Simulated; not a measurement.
# Ba2ZrO4: the cell at several levels of theory, part 3 of 3

Plane waves.

## 4. PBEsol: cell and atoms

The cell of step 2 is the starting point.

Contents of input.yaml:

```yaml
crystal:
  lattice:
    - [-2.1105594547, 2.1105594547, 6.755632467]
    - [2.1105594547, -2.1105594547, 6.755632467]
    - [2.1105594547, 2.1105594547, -6.755632467]
  atoms:
    - { symbol: Ba, position: [0.6473116353, 0.6473116353, 0.0] }
    - { symbol: Ba, position: [0.3526883647, 0.3526883647, 0.0] }
    - { symbol: Zr, position: [0.0, 0.0, 0.0] }
    - { symbol: O, position: [0.8424472976, 0.8424472976, 0.0] }
    - { symbol: O, position: [0.1575527024, 0.1575527024, 0.0] }
    - { symbol: O, position: [0.5, 0.0, 0.5] }
    - { symbol: O, position: [0.0, 0.5, 0.5] }
kpoints:
  mp_grid: { grid: [8, 8, 8] }
hamiltonian:
  xc: pbesol
scf:
  occupations: { method: fermi_dirac, width: 0.02 }
relax:
  f_tol: 0.005
  cell: {}
```

Started as:

```bash
$ dft run input.yaml --threads 4 --pin off --max-ram 6451MiB --backend cpu --events-out ev --progress --plain --runs-dir out
```

Log:

```text
Warning: RAYON_NUM_THREADS=4 ignored (pool sized by the plan → 4); use --threads N
basis.fft_grid_basis auto: the FFT boxes are laid along the combinations [[1, 0, 1], [0, 1, 1], [0, 0, 1]] of the cell's own vectors, 4.221, 4.221 and 7.386 Å long. The dense box has 30×30×50 points. Along the cell's own vectors, as sized, it would have 50×50×50, 2.78 times as many. Of the 16 symmetry operations that the crystal satisfies within crystal.symmetry.tolerance (time reversal apart; of a slab, those that keep its plane) the dense box along the cell's own vectors carries 16, and the one as laid loses 12 of those. basis.fft_grid_basis: typed keeps the cell's own vectors: state it where this run's energies or levels are differenced outside the engine with another run's, or held beside a run that keeps those vectors.
Engine: dft, aarch64-unknown-linux-gnu
Pseudopotentials: kind: paw
Pseudopotential: Ba, paw, valence charge 10, recommended cutoff 420 eV (normal), Ba.paw
Pseudopotential: Zr, paw, valence charge 12, recommended cutoff 420 eV (normal), Zr.paw
Pseudopotential: O, paw, valence charge 6, recommended cutoff 420 eV (normal), O.paw
Functional definition: PBEsol
  exchange = pbesol_x
  correlation = pbesol_c
Crystal: 7 atoms, lattice volume = 120.371 Å³
Basis set: ecut = 420 eV, 2315 PW (Γ), FFT grids on a1+a3, a2+a3, a3, exchange–correlation on 60×60×100 points (8 copies of the dense FFT grid, shifted against one another)
Bands: 35, of which v1, the nominal top of the filled ones, is band 28 counted from 1 (27 counted from 0)
Symmetry: 16 space group operations
Space group: I4/mmm (ITA 139), of the structure as read, at distance tolerance 4.9e-5 Å
k-points: 59 of 512
Non-local potential: Ba, projectors of the file, l = 0: 3, l = 1: 2, l = 2: 2, l = 3: 2
Non-local potential: Zr, projectors of the file, l = 0: 3, l = 1: 2, l = 2: 2, l = 3: 2
Non-local potential: O, projectors of the file, l = 0: 2, l = 1: 2, l = 2: 1
PAW form: soft (Blöchl's): semilocal exchange-correlation on the pseudo side does not see the compensation charge
PAW frozen core: Ba, regenerated for the run's functional, and the local potential with it (the file was generated under x = pbe(κ = 0.804, μ = 0.2195149727645171), c = pbe(β = 0.06672455060314922))
PAW frozen core: Zr, regenerated for the run's functional, and the local potential with it (the file was generated under x = pbe(κ = 0.804, μ = 0.2195149727645171), c = pbe(β = 0.06672455060314922))
PAW frozen core: O, regenerated for the run's functional, and the local potential with it (the file was generated under x = pbe(κ = 0.804, μ = 0.2195149727645171), c = pbe(β = 0.06672455060314922))
PAW one-centre angular grid: Ba, 194 points (default); XC on 64 Gauss nodes
PAW one-centre angular grid: Zr, 590 points (default); XC on 64 Gauss nodes
PAW one-centre angular grid: O, 110 points (default); XC on 64 Gauss nodes
Initial density: superposition of atomic densities (neutral atoms: chi_scale 0, normalization atom), corrected by the library's trained network
Initial wavefunctions: pseudopotential atomic-orbital guess
Functional: x = pbesol(κ = 0.804, μ = 0.12345679012345678), c = pbesol(β = 0.046)
SCF iter   1: F=—  HF=-18109.253320 eV  |F-HF|=—  |Δ(HF+E_count)|=         —  Δρ=1.47e-2  dr2=2.32e-1  ethr=1.77e-3  ⟨swp⟩=8.7  Hψ=10705  notcnv=0  defer=1
preconditioner: auto → Resta (q_TF=auto, 2.402 Å⁻¹)  ε∞=4.6  [insulator: Δε(μ)=2.794 eV  Ē_g=11.861 eV  σ=0.020 eV  W_gap=1.00  n_scr=32 (ndim 8)  ℏωp=22.5 eV  f_vac=0.019  D(μ)=0.00/eV (n_scr^D=0)  ε∞_Penn≈4.6]
SCF iter   2: F=—  HF=-18109.202993 eV  |F-HF|=—  |Δ(HF+E_count)|=   5.03e-2  Δρ=5.02e-3  dr2=2.15e-2  ethr=4.15e-4  ⟨swp⟩=2.4  Hψ=4104  notcnv=0  defer=126
SCF iter   3: F=—  HF=-18109.198515 eV  |F-HF|=—  |Δ(HF+E_count)|=   4.48e-3  Δρ=1.10e-3  dr2=1.36e-3  ethr=3.84e-5  ⟨swp⟩=2.3  Hψ=3433  notcnv=0  defer=127
SCF iter   4: F=—  HF=-18109.198669 eV  |F-HF|=—  |Δ(HF+E_count)|=   1.54e-4  Δρ=7.68e-4  dr2=5.89e-4  ethr=2.42e-6  ⟨swp⟩=2.0  Hψ=3801  notcnv=0  defer=127
SCF iter   5: F=—  HF=-18109.198578 eV  |F-HF|=—  |Δ(HF+E_count)|=   9.10e-5  Δρ=1.48e-4  dr2=1.79e-5  ethr=1.05e-6  ⟨swp⟩=2.0  Hψ=3000  notcnv=0  defer=127
SCF iter   6: F=—  HF=-18109.198536 eV  |F-HF|=—  |Δ(HF+E_count)|=   4.20e-5  Δρ=5.85e-5  dr2=5.12e-6  ethr=3.20e-8  ⟨swp⟩=2.0  Hψ=3659  notcnv=0  defer=127
SCF iter   7: F=—  HF=-18109.198536 eV  |F-HF|=—  |Δ(HF+E_count)|=   5.25e-7  Δρ=1.20e-5  dr2=2.66e-7  ethr=9.15e-9  ⟨swp⟩=2.0  Hψ=2647  notcnv=0  defer=127
SCF iter   8: F=-18109.198536 eV  HF=-18109.198536 eV  |F-HF|=1.04e-8  |Δ(HF+E_count)|=   2.24e-7  Δρ=2.29e-6  dr2=9.69e-9  ethr=1.79e-10  ⟨swp⟩=4.1  Hψ=7261  notcnv=0
SCF 1 converged in 8 iterations: F = -18109.198536 eV  dr2 = 9.69e-9
relax step   1: F+E_penalty+E_count = -18109.19853575 eV  Δ(F+E_penalty+E_count) = +0.000e0 eV  max|allowed force component| = 1.327e-1 eV/Å  Δτ_max = 0.0000 Å  P = -4.280 GPa  Ω = 120.371 Å³  (8 SCF iters, dr2 threshold 1.00e-7 eV, accepted)
Crystal: 7 atoms, lattice volume = 110.142 Å³
Basis set: ecut = 420 eV, 2153 PW (Γ), FFT grids on a1+a3, a2+a3, a3, exchange–correlation on 60×60×100 points (8 copies of the dense FFT grid, shifted against one another)
Initial density: handed on by an earlier stage of this run
Initial wavefunctions: those handed on with the density
iter 1 solved again at ethr=1.13e-3 eV; its pass at ethr=3.10e-3 eV (dr2=6.30e-1 eV) is discarded
SCF iter   1: F=—  HF=-18109.047947 eV  |F-HF|=—  |Δ(HF+E_count)|=         —  Δρ=1.73e-2  dr2=6.29e-1  ethr=1.13e-3  ⟨swp⟩=1.4  Hψ=13154  notcnv=0
preconditioner: auto → Resta (q_TF=auto, 2.437 Å⁻¹)  ε∞=4.6  [insulator: Δε(μ)=1.899 eV  Ē_g=12.305 eV  σ=0.020 eV  W_gap=1.00  n_scr=32 (ndim 8)  ℏωp=23.5 eV  f_vac=0.018  D(μ)=0.00/eV (n_scr^D=0)  ε∞_Penn≈4.6]
SCF iter   2: F=—  HF=-18108.923941 eV  |F-HF|=—  |Δ(HF+E_count)|=   1.24e-1  Δρ=8.69e-3  dr2=9.34e-2  ethr=1.12e-3  ⟨swp⟩=3.2  Hψ=3454  notcnv=0
SCF iter   3: F=—  HF=-18108.901106 eV  |F-HF|=—  |Δ(HF+E_count)|=   2.28e-2  Δρ=3.32e-3  dr2=2.84e-2  ethr=1.67e-4  ⟨swp⟩=2.8  Hψ=4181  notcnv=0  defer=104
SCF iter   4: F=—  HF=-18108.893999 eV  |F-HF|=—  |Δ(HF+E_count)|=   7.11e-3  Δρ=1.00e-3  dr2=1.67e-3  ethr=5.08e-5  ⟨swp⟩=3.2  Hψ=3685  notcnv=0  defer=105
SCF iter   5: F=—  HF=-18108.893776 eV  |F-HF|=—  |Δ(HF+E_count)|=   2.23e-4  Δρ=7.58e-4  dr2=5.27e-4  ethr=2.97e-6  ⟨swp⟩=2.0  Hψ=3453  notcnv=0  defer=105
SCF iter   6: F=—  HF=-18108.893741 eV  |F-HF|=—  |Δ(HF+E_count)|=   3.53e-5  Δρ=1.66e-4  dr2=2.54e-5  ethr=9.40e-7  ⟨swp⟩=2.0  Hψ=3371  notcnv=0  defer=105
SCF iter   7: F=—  HF=-18108.893762 eV  |F-HF|=—  |Δ(HF+E_count)|=   2.14e-5  Δρ=3.50e-5  dr2=1.99e-6  ethr=4.54e-8  ⟨swp⟩=2.0  Hψ=3383  notcnv=0  defer=105
SCF iter   8: F=-18108.893765 eV  HF=-18108.893765 eV  |F-HF|=1.40e-7  |Δ(HF+E_count)|=   2.44e-6  Δρ=7.79e-6  dr2=9.57e-8  ethr=1.25e-9  ⟨swp⟩=5.0  Hψ=7866  notcnv=0
SCF 2 converged in 8 iterations: F = -18108.893765 eV  dr2 = 9.57e-8
relax step   2: F+E_penalty+E_count = -18108.89376473 eV  Δ(F+E_penalty+E_count) = +3.048e-1 eV  max|allowed force component| = 1.808e0 eV/Å  Δτ_max = 0.1348 Å  P = +7.315 GPa  Ω = 110.142 Å³  energy of the carried Pulay correction = +2.899e-2 eV  (8 SCF iters, dr2 threshold 7.00e-7 eV, rejected (line search))
Crystal: 7 atoms, lattice volume = 116.605 Å³
Basis set: ecut = 420 eV, 2243 PW (Γ), FFT grids on a1+a3, a2+a3, a3, exchange–correlation on 60×60×100 points (8 copies of the dense FFT grid, shifted against one another)
iter 1 solved again at ethr=9.38e-4 eV; its pass at ethr=3.10e-3 eV (dr2=5.26e-1 eV) is discarded
SCF iter   1: F=—  HF=-18109.408481 eV  |F-HF|=—  |Δ(HF+E_count)|=         —  Δρ=1.45e-2  dr2=5.32e-1  ethr=9.38e-4  ⟨swp⟩=1.2  Hψ=11123  notcnv=0
preconditioner: auto → Resta (q_TF=auto, 2.414 Å⁻¹)  ε∞=3.7  [insulator: Δε(μ)=3.280 eV  Ē_g=15.500 eV  σ=0.020 eV  W_gap=1.00  n_scr=32 (ndim 8)  ℏωp=25.3 eV  f_vac=0.018  D(μ)=0.00/eV (n_scr^D=0)  ε∞_Penn≈3.7]
SCF iter   2: F=—  HF=-18109.290514 eV  |F-HF|=—  |Δ(HF+E_count)|=   1.18e-1  Δρ=7.48e-3  dr2=8.11e-2  ethr=9.38e-4  ⟨swp⟩=3.1  Hψ=3743  notcnv=0  defer=3
SCF iter   3: F=—  HF=-18109.271640 eV  |F-HF|=—  |Δ(HF+E_count)|=   1.89e-2  Δρ=3.54e-3  dr2=2.49e-2  ethr=1.45e-4  ⟨swp⟩=2.9  Hψ=3718  notcnv=0  defer=123
SCF iter   4: F=—  HF=-18109.266342 eV  |F-HF|=—  |Δ(HF+E_count)|=   5.30e-3  Δρ=1.08e-3  dr2=1.75e-3  ethr=4.44e-5  ⟨swp⟩=3.0  Hψ=3454  notcnv=0  defer=125
SCF iter   5: F=—  HF=-18109.266182 eV  |F-HF|=—  |Δ(HF+E_count)|=   1.59e-4  Δρ=9.50e-4  dr2=9.30e-4  ethr=3.12e-6  ⟨swp⟩=2.0  Hψ=3668  notcnv=0  defer=125
SCF iter   6: F=—  HF=-18109.265983 eV  |F-HF|=—  |Δ(HF+E_count)|=   1.99e-4  Δρ=1.41e-4  dr2=2.29e-5  ethr=1.66e-6  ⟨swp⟩=2.0  Hψ=3261  notcnv=0  defer=125
SCF iter   7: F=—  HF=-18109.265963 eV  |F-HF|=—  |Δ(HF+E_count)|=   2.07e-5  Δρ=4.30e-5  dr2=3.14e-6  ethr=4.09e-8  ⟨swp⟩=2.0  Hψ=3198  notcnv=0  defer=125
SCF iter   8: F=—  HF=-18109.265963 eV  |F-HF|=—  |Δ(HF+E_count)|=   4.60e-7  Δρ=7.39e-6  dr2=7.22e-8  ethr=5.61e-9  ⟨swp⟩=2.0  Hψ=3193  notcnv=0  defer=126
SCF iter   9: F=—  HF=-18109.265963 eV  |F-HF|=—  |Δ(HF+E_count)|=   1.05e-7  Δρ=1.69e-6  dr2=4.38e-9  ethr=1.29e-10  ⟨swp⟩=2.0  Hψ=3307  notcnv=0  defer=126
SCF iter  10: F=—  HF=-18109.265963 eV  |F-HF|=—  |Δ(HF+E_count)|=   8.71e-9  Δρ=3.21e-7  dr2=1.41e-10  ethr=7.83e-12  ⟨swp⟩=2.0  Hψ=3273  notcnv=0  defer=126
SCF iter  11: F=-18109.265963 eV  HF=-18109.265963 eV  |F-HF|=3.64e-12  |Δ(HF+E_count)|=  2.18e-10  Δρ=5.43e-8  dr2=3.20e-12  ethr=1.00e-12  ⟨swp⟩=4.7  Hψ=7405  notcnv=0
SCF 3 converged in 11 iterations: F = -18109.265963 eV  dr2 = 3.20e-12
relax step   3: F+E_penalty+E_count = -18109.26596316 eV  Δ(F+E_penalty+E_count) = -6.743e-2 eV  max|allowed force component| = 5.797e-2 eV/Å  Δτ_max = 0.0057 Å  P = -0.439 GPa  Ω = 116.605 Å³  energy of the carried Pulay correction = +1.038e-2 eV  (11 SCF iters, accepted)
[... 8 lines left out ...]
relax step   4: F+E_penalty+E_count = -18109.26812982 eV  Δ(F+E_penalty+E_count) = -2.167e-3 eV  max|allowed force component| = 3.508e-2 eV/Å  Δτ_max = 0.0031 Å  P = +0.021 GPa  Ω = 116.141 Å³  energy of the carried Pulay correction = +1.168e-2 eV  (4 SCF iters, dr2 threshold 6.07e-7 eV, accepted)
[... 9 lines left out ...]
relax step   5: F+E_penalty+E_count = -18109.26834032 eV  Δ(F+E_penalty+E_count) = -2.105e-4 eV  max|allowed force component| = 2.110e-2 eV/Å  Δτ_max = 0.0013 Å  P = +0.035 GPa  Ω = 116.105 Å³  energy of the carried Pulay correction = +1.179e-2 eV  (5 SCF iters, dr2 threshold 7.69e-8 eV, accepted)
[... 10 lines left out ...]
relax step   6: F+E_penalty+E_count = -18109.26841236 eV  Δ(F+E_penalty+E_count) = -7.204e-5 eV  max|allowed force component| = 9.753e-4 eV/Å  Δτ_max = 0.0020 Å  P = -0.002 GPa  Ω = 116.101 Å³  energy of the carried Pulay correction = +1.180e-2 eV  (6 SCF iters, dr2 threshold 2.78e-8 eV, accepted)
[... 11 lines left out ...]
relax step   7: F+E_penalty+E_count = -18109.25879802 eV  Δ(F+E_penalty+E_count) = +9.614e-3 eV  max|allowed force component| = 1.215e-3 eV/Å  Δτ_max = 0.0000 Å  P = -0.155 GPa  Ω = 116.101 Å³  stress off target by 1.63e-1 GPa  SCF on the basis re-selected at this cell (its energy is not comparable with the rows above)  (7 SCF iters)
[... 9 lines left out ...]
relax step   8: F+E_penalty+E_count = -18109.25932527 eV  Δ(F+E_penalty+E_count) = -5.272e-4 eV  max|allowed force component| = 7.317e-3 eV/Å  Δτ_max = 0.0003 Å  P = +0.030 GPa  Ω = 115.934 Å³  energy of the carried Pulay correction = +4.663e-4 eV  (4 SCF iters, dr2 threshold 6.68e-8 eV, accepted)
[... 9 lines left out ...]
relax step   9: F+E_penalty+E_count = -18109.25927644 eV  Δ(F+E_penalty+E_count) = +4.883e-5 eV  max|allowed force component| = 5.058e-5 eV/Å  Δτ_max = 0.0001 Å  P = -0.000 GPa  Ω = 115.955 Å³  energy of the carried Pulay correction = +4.074e-4 eV  (5 SCF iters, dr2 threshold 1.61e-8 eV, accepted)
iter 1 solved again at ethr=7.80e-7 eV; its pass at ethr=3.10e-3 eV (dr2=4.37e-4 eV) is discarded
SCF iter   1: F=—  HF=-18109.258950 eV  |F-HF|=—  |Δ(HF+E_count)|=         —  Δρ=7.75e-6  dr2=9.84e-9  ethr=7.80e-7  ⟨swp⟩=3.0  Hψ=16284  notcnv=0
eigensolver tolerance schedule: the retry pair's looser diagonalisation over-reported the residual by 44347.77 of it (diagonalisation noise at an unbounded share of the residual, at the tolerance the schedule requests for it); recorded, not acted on — ethr = c·dr2/N_el stays at c = 1.0e-1
preconditioner: auto → Resta (q_TF=auto, 2.417 Å⁻¹)  ε∞=3.7  [insulator: Δε(μ)=2.997 eV  Ē_g=15.560 eV  σ=0.020 eV  W_gap=1.00  n_scr=32 (ndim 8)  ℏωp=25.3 eV  f_vac=0.017  D(μ)=0.00/eV (n_scr^D=0)  ε∞_Penn≈3.7]
SCF iter   2: F=—  HF=-18109.258920 eV  |F-HF|=—  |Δ(HF+E_count)|=   2.98e-5  Δρ=4.10e-6  dr2=2.72e-9  ethr=1.76e-11  ⟨swp⟩=3.8  Hψ=5624  notcnv=0
SCF iter   3: F=—  HF=-18109.258920 eV  |F-HF|=—  |Δ(HF+E_count)|=   4.58e-9  Δρ=1.29e-6  dr2=1.41e-9  ethr=4.85e-12  ⟨swp⟩=2.0  Hψ=3393  notcnv=0
SCF iter   4: F=—  HF=-18109.258920 eV  |F-HF|=—  |Δ(HF+E_count)|=  1.96e-10  Δρ=4.91e-7  dr2=1.69e-10  ethr=2.52e-12  ⟨swp⟩=2.0  Hψ=3354  notcnv=0
SCF iter   5: F=-18109.258920 eV  HF=-18109.258920 eV  |F-HF|=7.28e-12  |Δ(HF+E_count)|=    0.00e0  Δρ=1.75e-7  dr2=1.76e-11  ethr=1.00e-12  ⟨swp⟩=4.3  Hψ=7300  notcnv=0
SCF 10 converged in 5 iterations: F = -18109.258920 eV  dr2 = 1.76e-11
relax step  10: F+E_penalty+E_count = -18109.25892036 eV  Δ(F+E_penalty+E_count) = +3.561e-4 eV  max|allowed force component| = 5.028e-5 eV/Å  Δτ_max = 0.0000 Å  P = -0.003 GPa  Ω = 115.955 Å³  stress off target by 4.05e-3 GPa  SCF on the basis re-selected at this cell (its energy is not comparable with the rows above)  (5 SCF iters)
basis re-selected at this cell: Δ(F+E_penalty+E_count) = +3.561e-4 eV, ΔP = -0.003 GPa vs the last step (what re-selecting the basis moved, of the pressure what is left beyond the Pulay correction that the steps carried, after the strain that the cell walked since its last selection, with what the two solves' SCF thresholds leave and, on support functions, any second-order correction that the steps lacked; it is no measure of the basis error at this ecutwfc). This SCF's stress stands 4.05e-3 GPa from its target on what of the cell is left free (relax.cell.stress_tol is 5.00e-2 GPa) and its largest allowed force component is 5.03e-5 eV/Å (relax.f_tol is 5.00e-3 eV/Å): within both
SCF converged after 5 iterations
Free energy (F): -18109.258920 eV
Harris-Foulkes:  -18109.258920 eV  (|F-HF|=7.28e-12)
Internal energy: -18109.258920 eV  (E = F + TS)
E sigma→0 (E₀):  -18109.258920 eV
Fermi energy:    10.657981 eV
--- Per-component energies (eV) ---
  E_band       = -119.892998
  E_kinetic    = 1376.673811
  E_local      = -2904.835344  (includes V_loc(G=0)·N_el)
  E_nonlocal   = 386.689953
  E_hartree    = 1080.497181
  E_xc         = -792.101997
  E_vxc        = -844.027707  (∫ρ·V_xc dr)
  E_paw        = -13788.224645  (= ΣΔE_a)
  E_vpaw       = -295.397783  (= ΣTr[D̂ρ^β])
  E_aug_tail   = 0.009764  (compensation charges beyond the density's cutoff)
  E_ewald      = -3468.577380
  E_core_change = 0.609738  (= ΣΔE_core)
  E_smearing   = -0.000000  (= −TS)
  E_closure    = -0.000000  (closes the sum)
  Σ components = -18109.258920   (vs F -18109.258920, Δ=0.00e0)
--- Forces (eV/Å), atoms counted from 1 ---
  atom   1  Ba     0.00000000    -0.00000000     0.00002726
  atom   2  Ba     0.00000000    -0.00000000    -0.00002726
  atom   3  Zr    -0.00000000     0.00000000     0.00000000
  atom   4  O     -0.00000000     0.00000000    -0.00005028
  atom   5  O     -0.00000000     0.00000000     0.00005028
  atom   6  O      0.00000000     0.00000000     0.00000000
  atom   7  O      0.00000000     0.00000000     0.00000000
  max |Σ_I F_I| component: 5.85e-18 eV/Å
--- Stress (GPa, compression-positive) ---
       -0.004050       0.000000       0.000000
        0.000000      -0.004050      -0.000000
        0.000000       0.000000      -0.002000
  P = ⅓ Tr σ = -0.0034 GPa (-0.034 kbar)
--- Relaxed structure (8 steps of the walk, 7 accepted, 2 SCFs on fresh bases) ---
  F+E_penalty+E_count = -18109.25892036 eV   max|allowed force component| = 5.028e-5 eV/Å   (the final SCF, on the basis selected at the relaxed cell)
  cell:  # Å, volume = 115.9550 Å³
    - [-2.0859651116827984, 2.0859651116827984, 6.662166269233203]
    - [2.0859651116827984, -2.0859651116827984, 6.662166269233203]
    - [2.0859651116827984, 2.0859651116827984, -6.662166269233203]
  atoms:
    - { symbol: Ba, position: [0.647049006143991, 0.647049006143991, 6.392223173495162e-34] }
    - { symbol: Ba, position: [0.3529509938560089, 0.3529509938560089, 7.86584779016685e-34] }
    - { symbol: Zr, position: [-2.5219641230796536e-20, -2.5219641230792762e-20, 3.775485258786004e-33] }
    - { symbol: O, position: [0.8417137615779884, 0.8417137615779884, -2.132126234572243e-33] }
    - { symbol: O, position: [0.15828623842201156, 0.15828623842201156, -1.767081514704601e-33] }
    - { symbol: O, position: [0.49999999999999994, -2.5219641230798278e-20, 0.49999999999999994] }
    - { symbol: O, position: [-2.5219641230797186e-20, 0.49999999999999994, 0.49999999999999994] }
```

Run time: 30 s. Hardware: 4 threads of Arm Neoverse V2, shared host; peak memory 0.59 GiB.

Step by step:

| step | energy change (meV/atom) | largest force (eV/Å) | pressure (GPa) | volume (Å³/atom) |
| --- | --- | --- | --- | --- |
| 1 | 0.0 | 0.1327 | -4.28 | 17.196 |
| 2* | 43.5 | 1.8082 | 7.32 | 15.735 |
| 3 | -9.6 | 0.0580 | -0.44 | 16.658 |
| 4 | -9.9 | 0.0351 | 0.02 | 16.592 |
| 5 | -10.0 | 0.0211 | 0.03 | 16.586 |
| 6 | -10.0 | 0.0010 | 0.00 | 16.586 |
| 7 | -8.6 | 0.0012 | -0.15 | 16.586 |
| 8 | -8.7 | 0.0073 | 0.03 | 16.562 |
| 9 | -8.7 | 0.0001 | 0.00 | 16.565 |
| 10 | -8.6 | 0.0001 | 0.00 | 16.565 |

A star marks a trial step that the optimiser took back.

Steps 7, 10 solve the same cell on a plane-wave basis chosen anew, so the energy can jump there without a move.

The table lists every geometry solved, with passes on a fresh basis, whose energies don't compare exactly with the rows above.

|  | before | after | change |
| --- | --- | --- | --- |
| a (Å) | 4.221 | 4.172 | -1.17 % |
| c (Å) | 13.511 | 13.324 | -1.38 % |
| volume (Å³/atom) | 17.196 | 16.565 | -3.67 % |
| shortest distance (Å) | 2.111 | 2.086 | -1.17 % |
| space group | I4/mmm | I4/mmm | same |

## 5. The cells side by side

The summary covers parts 1 to 3.

```
 level  a (Å)   c (Å)  volume (Å³/atom)  space group  SCF geometries
   PBE  4.221  13.511            17.196       I4/mmm               7
r2SCAN  4.196  13.474            16.945       I4/mmm               7
PBEsol  4.172  13.324            16.565       I4/mmm              10
```

The first relaxation changed the volume by +0.5 % from the start. PBEsol gives the smallest cell and PBE the largest; they differ by 3.8 % in volume, a mean of 1.3 % in length.
